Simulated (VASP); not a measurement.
# CaS: molecular dynamics at constant energy

CaS, Fm-3m (no. 225), 8 atoms in the cell. PBE, molecular dynamics; PAW potentials Ca_pv, S (PBE set).

Ensemble: NVE; Starting temperature (K): 1000.

## Input

INCAR:
```
GGA = PE ; PREC = Normal
ENCUT = 260 ; EDIFF = 1E-6
NELMIN = 4 ; NELM = 60
ALGO = Normal ; LREAL = Auto
LASPH = T ; ISMEAR = 0
SIGMA = 0.05 ; ISYM = 0
LWAVE = F ; LCHARG = F
IBRION = 0 ; NSW = 60
POTIM = 2.0 ; TEBEG = 1000
ISIF = 2 ; RANDOM_SEED = 300317 0 0
MDALGO = 1 ; ANDERSEN_PROB = 0.0
KPAR = 2
```

KPOINTS:
```
k-points
0
Monkhorst-Pack
  2 2 2
```

POSCAR:
```
CaS
1.0
    5.6860000000      0.0000000000      0.0000000000
    0.0000000000      5.6860000000      0.0000000000
    0.0000000000      0.0000000000      5.6860000000
Ca S
4 4
Direct
    0.0000000000      0.0000000000      0.0000000000
    0.0000000000      0.5000000000      0.5000000000
    0.5000000000      0.0000000000      0.5000000000
    0.5000000000      0.5000000000      0.0000000000
    0.5000000000      0.0000000000      0.0000000000
    0.5000000000      0.5000000000      0.5000000000
    0.0000000000      0.0000000000      0.5000000000
    0.0000000000      0.5000000000      0.0000000000
```

Commands:
```
cat potpaw_PBE.64/Ca_pv/POTCAR potpaw_PBE.64/S/POTCAR > POTCAR
mpirun -np 2 vasp_std > vasp.out
```

## Result

- Rise of the mean potential energy above the start (meV/atom): 59.2
- Mean temperature (K): 478
- Electronic steps per ionic step after the first: 4.3

Course of the run:

| Time (fs) | Temperature (K) | Potential energy less the first (meV/atom) |
|---|---|---|
| 2 | 1000 | 0.0 |
| 12 | 861 | 15.7 |
| 20 | 606 | 44.6 |
| 30 | 287 | 80.8 |
| 38 | 157 | 95.5 |
| 48 | 206 | 89.9 |
| 56 | 353 | 73.2 |
| 66 | 536 | 52.5 |
| 74 | 602 | 45.1 |
| 84 | 550 | 51.0 |
| 92 | 446 | 62.7 |
| 102 | 359 | 72.6 |
| 110 | 389 | 69.2 |
| 120 | 539 | 52.2 |

The mean temperature lies below the starting 1000 K, since the atoms start on their sites and part of their kinetic energy turns into potential energy.

REPORT:
```
MDALGO =   1
         ANDERSEN_PROB =  0.00000000
               SCALING =       0
                 CNEXP =     9.000   14.000
           RANDOM_SEED =            300317                0                0

   original number of atomic DOF:         21
   number of independent constraints:      0
   number of active DOF:                  21

========================================
         MD step No.       1
========================================

  Atomic velocities initialized by STEP_tb

  >Energies
                    E_tot             E_pot             E_kin               EPS                ES
   e_b>   -0.40790865E+02   -0.41695691E+02    0.90482633E+00    0.00000000E+00    0.00000000E+00

  >Temperature
               T_sim     T_inst
   tmprt>   1000.000   1000.001

  >Thermostat, num. of collisions:                0

           RANDOM_SEED =            300317               96                0

[... steps left out ...]

========================================
         MD step No.      60
========================================

  >Energies
                    E_tot             E_pot             E_kin               EPS                ES
   e_b>   -0.40790328E+02   -0.41277890E+02    0.48756187E+00    0.00000000E+00    0.00000000E+00

  >Temperature
               T_sim     T_inst
   tmprt>   1000.000    538.846

  >Thermostat, num. of collisions:                0

           RANDOM_SEED =            300317             2928                0
```

OSZICAR:
```
N       E                     dE             d eps       ncg     rms          rms(c)
DAV:   1     0.548649121845E+03    0.54865E+03   -0.13657E+04   264   0.164E+03
DAV:   2     0.101892504858E+03   -0.44676E+03   -0.44180E+03   264   0.468E+02
DAV:   3    -0.298053519844E+02   -0.13170E+03   -0.13022E+03   368   0.207E+02
DAV:   4    -0.423283284393E+02   -0.12523E+02   -0.12508E+02   416   0.676E+01
DAV:   5    -0.424819236324E+02   -0.15360E+00   -0.15349E+00   424   0.904E+00    0.848E+00
DAV:   6    -0.416175590652E+02    0.86436E+00   -0.30176E+00   416   0.738E+00    0.680E+00
DAV:   7    -0.416523691831E+02   -0.34810E-01   -0.43744E-01   400   0.377E+00    0.351E+00
DAV:   8    -0.416934064381E+02   -0.41037E-01   -0.69013E-02   365   0.313E+00    0.340E-01
DAV:   9    -0.416944198123E+02   -0.10134E-02   -0.48993E-03   424   0.735E-01    0.187E-01
DAV:  10    -0.416957047698E+02   -0.12850E-02   -0.19843E-03   368   0.396E-01    0.840E-02
DAV:  11    -0.416956866312E+02    0.18139E-04   -0.68573E-04   424   0.260E-01    0.386E-02
DAV:  12    -0.416956892231E+02   -0.25919E-05   -0.38753E-05   399   0.457E-02    0.146E-02
[... left out ...]
     58 T=   470. E= -.40790207E+02 F= -.41215047E+02 E0= -.41215047E+02  EK= 0.42484E+00 SP= 0.00E+00 SK= 0.00E+00
     59 T=   503. E= -.40790272E+02 F= -.41245704E+02 E0= -.41245704E+02  EK= 0.45543E+00 SP= 0.00E+00 SK= 0.00E+00
[... last step whole ...]
       N       E                     dE             d eps       ncg     rms          rms(c)
DAV:   1    -0.412778052954E+02   -0.32102E-01   -0.13965E-02   421   0.293E+00    0.343E-02
DAV:   2    -0.412778891627E+02   -0.83867E-04   -0.84018E-04   342   0.164E-01    0.985E-03
DAV:   3    -0.412778902775E+02   -0.11148E-05   -0.24589E-05   344   0.342E-02    0.876E-03
DAV:   4    -0.412778900511E+02    0.22643E-06   -0.30188E-06   232   0.106E-02
     60 T=   539. E= -.40790328E+02 F= -.41277890E+02 E0= -.41277890E+02  EK= 0.48756E+00 SP= 0.00E+00 SK= 0.00E+00
```

Limits: 120 fs of 8 atoms are too short for converged averages.

VASP 6.6.1 took 317 s on 2 cores (AMD EPYC 7R43 (Zen 3)), a shared host.
